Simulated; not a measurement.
## TiMo: the effect of functional

TiMo:

```
Mo Ti
1.0
     1.60413   -2.37606    0.00000
     1.60413    2.37606    0.00000
     0.00000    0.00000    4.27887
Mo Ti
1 1
Direct
  0.00000 0.00000 0.00000
  0.50000 0.50000 0.50000
```

The cell comes from a database or a generator and needn't be the stable form of this composition.

The cell isn't the ideal one: volume scaled by 1.02.

Alike in all runs:

```yaml
Program: an electronic-structure code
Task: single point
Potentials_or_basis: all-electron LAPW, scalar-relativistic
Basis_error_allowed: 0.001 eV/atom
k_mesh: 10 × 10 × 6
Occupations: fermi-dirac, width 0.05 eV
Spin: no spin polarisation
```

```csv
functional,cutoff,pressure (GPa)
LDA,258 eV (chosen from the basis error),?
PBEsol,259 eV (chosen from the basis error),-9.7
r2SCAN,259 eV (chosen from the basis error),-5.3
```

What does the run with functional LDA give?

Pressure -14.3 GPa.

Runs at the PBE level aren't shown here.

Wall times with 2 atoms in the input: LDA single point, 19 s; PBEsol single point, 19 s; r2SCAN single point, 21 s. They ran on one thread of Intel Xeon Platinum 8488C (Sapphire Rapids). This isn't a like-for-like benchmark. The hosts were shared, and the program was a development build.
